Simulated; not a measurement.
## Zone-centre modes in Sr₂NCl

All numbers below come from DFT PBEsol, scalar-relativistic, plane waves, PAW. The runs took a 420 eV cutoff, a Γ-centred 8×4×8 mesh and Gaussian smearing (0.05 eV). No spin polarisation.

The undisturbed cell (relaxed at this level; it needn't be the usual structure):

```yaml
crystal:
  lattice:
    - [-3.84755, 0.00000, 0.00000]
    - [0.00000, 6.66415, 0.00000]
    - [1.92378, -1.11069, -6.97375]
  atoms:
    - { symbol: Sr, position: [0.65423, 0.88474, 0.30847] }
    - { symbol: Sr, position: [0.15423, 0.38474, 0.30847] }
    - { symbol: Sr, position: [0.84577, 0.61526, 0.69153] }
    - { symbol: Sr, position: [0.34577, 0.11526, 0.69153] }
    - { symbol: N, position: [0.25000, 0.75000, 0.50000] }
    - { symbol: N, position: [0.75000, 0.25000, 0.50000] }
    - { symbol: Cl, position: [0.00000, 0.00000, 0.00000] }
    - { symbol: Cl, position: [0.50000, 0.50000, 0.00000] }
```

Harmonic modes by finite displacements of 0.02 Å, without the LO–TO term. The cell doubles the primitive one, so its zone centre also holds the primitive cell's point q = (0, 0, 1/2).

(1) At this geometry, is the structure stable against these modes?

(2) List the wavenumbers in cm⁻¹.

Results:

(1) Yes: no mode is imaginary beyond 10 cm⁻¹, and only the three translations lie near zero.

(2) 0, 0, 0, 92, 108, 108, 112, 112, 116, 117, 125, 128, 152, 156, 163, 168, 190, 203, 248, 249, 254, 264, 387, 412.

Cost: 1 run of about 8.8 core-minutes, on Arm Neoverse V2 (shared hosts).